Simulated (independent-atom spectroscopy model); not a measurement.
Simulated microprobe data: single-scattering Monte Carlo (8000 tracks, Dirac elastic cross sections, Joy-Luo stopping), k-ratios against notional pure-element standards, absorption on the way out, no fluorescence or Coster-Kronig feeding. H to Be give no line.

Q: At 15 keV and take-off angle 52.5° a compound of density 3.989 g/cm³ gives the k-ratios Cr Kα 0.333, Fe Kα 0.0877, Cu Kα 0.0978, S Kα 0.425. It holds only these elements. What is its simplest formula?

A: The composition follows by iterating the matrix correction: Cr₄FeCuS₈, with mass fractions Cr 35.6 %, Fe 9.6 %, Cu 10.9 %, S 43.9 %. The matrix corrections, mass fraction over k-ratio, are Cr 1.07, Fe 1.09, Cu 1.11, S 1.03; the escaping fractions of the generated X-rays are Cr 0.97, Fe 0.96, Cu 0.98, S 0.87.

Run: 0.76 s of CPU time on 1 thread of Intel(R) Xeon(R) Processor @ 2.60GHz (shared host), peak memory 0.87 GiB. The time includes the standards where they had not yet been cached.
